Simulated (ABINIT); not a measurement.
CaCd:

```
CELL_PARAMETERS angstrom
3.80926 0.00000 0.00000
0.00000 3.80926 0.00000
0.00000 0.00000 3.80926
ATOMIC_POSITIONS crystal
Cd 0.50000 0.50000 0.50000
Ca 0.00000 0.00000 0.00000
```

The cell comes from a database or a generator and needn't be the stable form of this composition.

| Property | Result |
| --- | --- |
| Program | ABINIT 10.8.3 (patched build) |
| Task | single point |
| Functional | PBE |
| Potentials or basis | JTH PAW PBE v2.0 |
| Cutoff | 599 eV |
| k mesh | 7 × 7 × 7 |
| Occupations | fermi-dirac, width 0.05 eV |
| Spin | no spin polarisation |

On this cell: pressure 1.0 GPa; largest force zero by symmetry; band gap on the k mesh none (metal or under the smearing width).

The same run follows on a disturbed copy (atoms moved at random, drawn with an rms of 0.05 Å):

```
Cd Ca
1.0
     3.80926    0.00000    0.00000
     0.00000    3.80926    0.00000
     0.00000    0.00000    3.80926
Cd Ca
1 1
Direct
  0.49204 0.49738 0.49837
  0.99264 0.01203 0.99963
```

Question: What does the disturbed cell give?

Answer: The energy (extrapolated to zero smearing) moves by +1.8 meV/atom; pressure 1.0 GPa; largest force 0.130 eV/Å; band gap on the k mesh none (metal or under the smearing width).

Forces on the atoms (eV/Å):
```
Cd   0.005  0.129  0.011
Ca  -0.005 -0.129 -0.011
```

Time and hardware: of two timed runs behind this (PBE single point; inputs of 2 atoms), the shorter took 27 s of wall time and the longer 3.5 min, on one thread of Arm Neoverse V2. Launch command: `abinit run.abi > log 2>&1`. The hosts were shared with other jobs, which can slow a run.
